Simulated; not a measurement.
# Compressing ScGa3

The calculation used an electronic-structure code, DFT r2SCAN, scalar-relativistic, plane waves, PAW. (500 eV cutoff, 10×10×10 k-mesh, Gaussian smearing of 0.10 eV, no spin polarisation)

Reference structure (relaxed):

```
CELL_PARAMETERS angstrom
4.07544 0.00000 0.00000
0.00000 4.07544 0.00000
0.00000 0.00000 4.07544
ATOMIC_POSITIONS crystal
Sc 0.00000 0.00000 0.00000
Ga 0.00000 0.50000 0.50000
Ga 0.50000 0.00000 0.50000
Ga 0.50000 0.50000 0.00000
```

Cell and atoms are relaxed at each pressure within the symmetry of the start, at zero temperature, so transitions that lower the symmetry aren't seen. The k-mesh given is that at zero pressure and may differ at others. a, b and c are the lengths of the cell vectors above.

| P (GPa) | V (Å³/atom) | V/V0 | a (Å) | b (Å) | c (Å) |
| --- | --- | --- | --- | --- | --- |
| -3 | 17.59 | 1.039 | 4.128 | 4.128 | 4.128 |
| 0 | 16.92 | 1.000 | 4.075 | 4.075 | 4.075 |
| 3 | 16.37 | 0.967 | 4.030 | 4.030 | 4.030 |
| 8 | 15.60 | 0.922 | 3.966 | 3.966 | 3.966 |
| 15 | 14.76 | 0.872 | 3.894 | 3.894 | 3.894 |
| 30 | 13.54 | 0.800 | 3.784 | 3.784 | 3.784 |
| 60 | 12.05 | 0.712 | 3.640 | 3.640 | 3.640 |

(1) What bulk modulus and pressure derivative fit these points?

Answers

(1) A third-order Birch–Murnaghan fit gives B0 = 81 GPa and B0' = 4.5.

Timing: 7 of the runs behind this (inputs of 4 atoms) took 41 s to 2.5 min of wall time each (median 62 s), on one thread of Arm Neoverse V2 or Intel Xeon at 2.5 GHz (Skylake/Cascade Lake). Of these: r2SCAN cell relaxation, 2.5 min. The hosts were shared with other jobs. The program was a development build.
